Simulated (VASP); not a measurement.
SiO2:

```xyz
9
Lattice="4.9166 0.0000 0.0000 -2.4583 4.2579 0.0000 0.0000 0.0000 5.4316" Properties=species:S:1:pos:R:3 pbc="T T T"
Si    2.3049    0.0000    3.6211
Si    1.3058    2.2618    0.0000
Si   -1.1524    1.9961    1.8105
O     3.2409    0.6154    2.4561
O     2.7632    2.4989    0.6455
O     1.3708    1.1435    4.2666
O     0.3049    1.7589    1.1650
O     0.7826    3.6424    4.7861
O    -1.0875    3.1144    2.9756
```

The cell comes from a database or a generator and needn't be the stable form of this composition.

```yaml
Program: VASP 6.6.1
Task: relaxation of cell and atoms
Functional: PBE
Dispersion: D3(BJ)
Potentials_or_basis: VASP PAW PBE potentials, release 64 (Si, O)
Cutoff: 600 eV
k_mesh: 6 × 6 × 4
Occupations: gaussian, width 0.02 eV
Spin: no spin polarisation
```

At the start: pressure 3.4 GPa; volume 12.63 Å³/atom.

Problem. Where does the relaxation end?

Solution. Over 22 steps the energy falls by 3.3 meV/atom and the volume is 12.58 Å³/atom (-0.4 %); space group P3_221 (No. 154, to 0.05 Å).

Step by step:
```tsv
step	energy change (eV)	largest force (eV/Å)	pressure (GPa)	volume (Å³)
1	0.0000	0.2825	3.41	113.71
2	0.0239	0.2686	-4.83	118.18
3	-0.0238	0.0519	-0.17	115.53
4	-0.0238	0.0560	-0.09	115.49
5	-0.0246	0.0430	-0.07	115.35
6	-0.0253	0.0545	-0.01	115.12
7	-0.0254	0.0706	0.02	115.00
8	-0.0257	0.0461	0.00	114.93
9	-0.0257	0.0531	-0.01	114.92
10	-0.0259	0.0498	-0.02	114.89
11	-0.0265	0.0393	-0.07	114.80
12	-0.0275	0.0268	-0.17	114.61
13	-0.0283	0.0337	-0.39	114.24
14	-0.0287	0.0275	-0.27	114.10
15	-0.0291	0.0285	0.11	113.71
16	-0.0291	0.0293	0.18	113.65
17	-0.0294	0.0238	0.16	113.59
18	-0.0299	0.0158	0.11	113.44
19	-0.0300	0.0237	0.00	113.12
20	-0.0301	0.0144	0.04	113.24
21	-0.0301	0.0232	-0.04	113.27
22	-0.0301	0.0097	0.00	113.25
```

Final structure:
```
CELL_PARAMETERS angstrom
4.91361 0.00000 0.00000
-2.45680 4.25531 0.00000
0.00000 0.00000 5.41649
ATOMIC_POSITIONS crystal
Si 0.46553 0.00000 0.66667
Si 0.53447 0.53447 0.00000
Si 0.00000 0.46553 0.33333
O 0.72524 0.13568 0.44601
O 0.86432 0.58956 0.11268
O 0.41044 0.27476 0.77934
O 0.27476 0.41044 0.22066
O 0.58956 0.86432 0.88732
O 0.13568 0.72524 0.55399
```

Timing: the PBE+D3(BJ) cell relaxation behind this (9 atoms in its input) took 3.8 min of wall time on 4 MPI ranks of Intel Xeon Platinum 8488C (Sapphire Rapids). Command: `mpirun -np 4 vasp_std > vasp.out`. The host was shared, so the time is rough.
